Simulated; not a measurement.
Input and command of a calculation (plane waves; scalar-relativistic PAW potentials unless the input names others):

```yaml
crystal:
  lattice:
    - [3.5614276, 0.0, 0.0]
    - [0.0, 3.5614276, 0.0]
    - [0.0, 0.0, 3.5614276]
  atoms:
    - { symbol: Mg, position: [0.0, 0.0, 0.0] }
    - { symbol: Tl, position: [0.5, 0.5, 0.5] }
basis:
  ecutwfc: 420
kpoints:
  mp_grid: { grid: [12, 12, 12] }
hamiltonian:
  xc: pbesol
scf:
  max_iter: 75
output:
  forces: true
  eigenvalues: true
  stress: true
```

```bash
dft run input.yaml --threads 1 --pin off --max-ram 1331MiB --backend cpu --events-out ev --progress --plain --runs-dir out
```

Problem. What is wrong with this input?

Solution. The program refuses it, because of no occupation method (scf.occupations: {"method": "gaussian", "width": 0.1} → not typed). With the sound run's settings it is accepted.

Abridged log:
```
Error: YAML parse error: `scf.occupations.method` is required: fixed only where the cell keeps a band gap throughout the run, explicit beside scf.occupations.values (under evaluate: without them), else a smearing such as fermi_dirac (scf.occupations.width is optional; its entry in the input reference gives the default)
```